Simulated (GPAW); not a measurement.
HfS2:

```xyz
3
Lattice="3.6397 0.0000 0.0000 -1.8198 3.1520 0.0000 0.0000 0.0000 6.0556" Properties=species:S:1:pos:R:3 pbc="T T T"
Hf    0.0000    0.0000    0.0000
S     0.0000    2.1014    1.4294
S     1.8198    1.0507    4.6262
```

The cell is a database's computed one.

Program: GPAW 26.7.0. Alike in all runs: task band structure; no spin polarisation; cell as given; k mesh 8 × 8 × 5; cutoff (eV) 600; smearing fermi-dirac 0.05 eV.

Question: Order these runs on this cell by their pressure, lowest first.
A. level LDA; potentials or basis the program's PAW data sets (release 1.2.1) made for this functional, pw; band points 60
B. level PBE; potentials or basis GPAW PAW data sets (gpaw-data 1.2.1), pw; band points 60
C. level PBEsol; potentials or basis PAW data sets generated in the run's folder for this functional, pw; band points 80

Answer: A (-3.9 GPa), C (-1.3 GPa), B (2.0 GPa).

Caveats: this functional lacks dispersion, which binds the layers, so the pressure and a relaxed spacing across them are unreliable (some runs).

Wall time of the runs with 3 atoms in the input: LDA band structure, 76 s; PBE band structure, 79 s; PBEsol band structure, 93 s. They ran on one thread of Arm Neoverse V2. Each time covers all that its run computed. The hosts were shared, so the times are rough.
